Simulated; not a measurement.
**SnS$_{2}$: do energies and stresses tell the same story?**

Method: DFT PBE+D3(BJ), scalar-relativistic, plane waves, PAW.

Plane waves to 420 eV, a k mesh through Γ of 12×12×4 on the computed 6-atom cell and Gaussian smearing (0.02 eV); no spin polarisation.

Relaxed cell: P6_3mc, a = 3.669 Å, b = 3.669 Å, c = 11.653 Å, α = 90.00°, β = 90.00°, γ = 120.00°, 6 atoms in the primitive cell. This form isn't the usual stable structure of the compound.

Energies at zero smearing and pressures from the stress tensor, at volumes with shape and atoms relaxed:
```json
{"V (Å³/atom)": "19.919", "E − E(first) (meV/atom)": "0.00", "P (GPa)": "6.21"}
{"V (Å³/atom)": "20.598", "E − E(first) (meV/atom)": "-21.35", "P (GPa)": "3.97"}
{"V (Å³/atom)": "21.277", "E − E(first) (meV/atom)": "-34.32", "P (GPa)": "2.24"}
{"V (Å³/atom)": "21.956", "E − E(first) (meV/atom)": "-40.89", "P (GPa)": "0.93"}
{"V (Å³/atom)": "22.635", "E − E(first) (meV/atom)": "-42.74", "P (GPa)": "-0.01"}
{"V (Å³/atom)": "23.314", "E − E(first) (meV/atom)": "-41.24", "P (GPa)": "-0.64"}
{"V (Å³/atom)": "23.993", "E − E(first) (meV/atom)": "-37.49", "P (GPa)": "-1.05"}
{"V (Å³/atom)": "24.899", "E − E(first) (meV/atom)": "-30.53", "P (GPa)": "-1.36"}
```

Q: Check P = −dE/dV between neighbouring volumes, and get the bulk modulus from the pressures alone.

A: With 1 eV/Å³ = 160.2 GPa:
```
middle V (Å³/atom)  −ΔE/ΔV (GPa) mean P (GPa)
            20.258         5.037         5.092
            20.938         3.060         3.105
            21.617         1.551         1.587
            22.296         0.436         0.461
            22.975        -0.355        -0.324
            23.654        -0.883        -0.843
            24.446        -1.233        -1.203
```

The two differ by 0.06 GPa at most. The mean of two end pressures misses the average over a step by about ΔV² P″/12, up to 0.04 GPa here; with that taken off 0.02 GPa remains. Around V = 22.635 Å³/atom, the two neighbours give B = −V ΔP/ΔV = 22.635 × 1.57 / 1.358 = 26.2 GPa, against B0 = 25.9 GPa from the Birch–Murnaghan fit of the energies, which describes these points poorly (B0' = 11.0).

Wall time of the runs with 6 atoms in the input, where recorded: PBE+D3(BJ) cell relaxation, 38 s on 4 threads of Arm Neoverse V2; PBE+D3(BJ) fixed-volume relaxation (7 runs), 1.9 to 2.9 min each on one thread of Intel Xeon at 2.7 GHz; PBE+D3(BJ) single point, 4 min on one thread of Intel Xeon at 2.7 GHz. Launch command of the longest: `dft run input.yaml --threads 1 --pin off --max-ram 2560MiB --backend cpu --events-out ev --progress --plain --runs-dir out`. This isn't a like-for-like benchmark. The hosts were shared, and the program was a development build.
